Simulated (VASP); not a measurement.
Runs of VASP 6.6.1 on GaAs. The structure is hexagonal, space group P6_3mc (No. 186). Conventional cell: a = 3.994 Å, b = 3.994 Å, c = 6.586 Å, α = 90.00°, β = 90.00°, γ = 120.00°. As (site symmetry 3m) is surrounded by 4 Ga at 2.45 to 2.46 Å. Around Ga (site symmetry 3m) lie 4 As at 2.45 to 2.46 Å. Measurements of this composition are mostly on another form, of space group No. 216.

```tsv
task	level	potentials or basis	spin	cell	k mesh	cutoff (eV)	gap on the mesh (eV)	pressure (GPa)	relaxed volume (Å³/atom)
band structure	LDA	VASP PAW LDA potentials, release 64 (As, Ga_d)	off	as given	8 × 8 × 4	520	(b)	-	-
band structure	PBEsol	VASP PAW PBE potentials, release 64 (As, Ga_d)	off	as given	8 × 8 × 4	520	0.41	-0.2	-
relaxation of cell and atoms	LDA	VASP PAW LDA potentials, release 64 (As, Ga_d)	off	relaxed	8 × 8 × 4	600	0.52	0.0	22.06
relaxation of cell and atoms	PBEsol	VASP PAW PBE potentials, release 64 (As, Ga_d)	off	relaxed	8 × 8 × 4	600	0.43	0.1	(a)
```

Alike in all rows: smearing fermi-dirac 0.05 eV.

Task: Estimate the missing entries.

Result: (a) 22.67; (b) 0.29.

Caveats: the PAW data sets were made with another functional, which shifts forces and pressure a little (some runs).

A k mesh can miss the band edges, and the runs leave out spin-orbit coupling on As, Ga.

Wall times with 4 atoms in the input: PBEsol cell relaxation, 99 s; LDA band structure, 1.7 min; LDA cell relaxation, 2.1 min; PBEsol band structure, 2.8 min. They ran on one MPI rank of AMD EPYC 9R45 (Zen 5). Launch command: `mpirun -np 1 vasp_std > vasp.out`. Each time covers all that its run computed. The hosts were shared with other jobs.
